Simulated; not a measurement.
RuBr₃: stable or not

It was relaxed at this level from a measured cell (COD).

Computed with DFT PBE, scalar-relativistic, plane waves, PAW. The final run on the 8-atom cell used 420 eV, a Γ-centred 6×6×6 mesh, 0.10 eV smearing and no spin polarisation.

```
Ru Br
1.0
     7.20876    0.00000    0.00000
    -3.60438    6.24297    0.00000
     0.00000    0.00000    5.89593
Ru Br
2 6
Direct
  0.00000 0.00000 0.00000
  0.00000 0.00000 0.50000
  0.28162 0.28162 0.25000
  0.00000 0.28162 0.75000
  0.71838 0.00000 0.25000
  0.71838 0.71838 0.75000
  0.00000 0.71838 0.25000
  0.28162 0.00000 0.75000
```

The zero of energy is the elements' standard structures at the same level; no fitted shifts are applied. The references include crystalline Br.

Task: These tests were run: energy against the elements; phonons at Γ. What do they show?

Result:

| test | result |
| --- | --- |
| energy against the elements | −0.32 eV/atom |
| phonons at Γ | imaginary modes down to 8i cm⁻¹ |

It fails none of these tests outright. Competing phases weren't compared here. Phonons away from Γ weren't computed. Undecided within the accuracy: phonons at Γ.

No dispersion correction is applied, so the spacing and binding between layers, chains or molecules are poorly described. The reference form of Br is held partly by dispersion forces, which this level lacks. The run for the phonons used a 6×6×6 k mesh and Fermi–Dirac smearing of 0.15 eV.

Wall times, where recorded: PBE single point (8 atoms), 15 s; PBE cell relaxation (2 runs, 8 atoms), 34 s to 2.6 min each; PBE phonon run, 17 min. They ran on one thread of Intel Xeon Platinum 8488C (Sapphire Rapids). Each time covers all that its run computed. The hosts were shared, so the times are rough. The program was a development build.
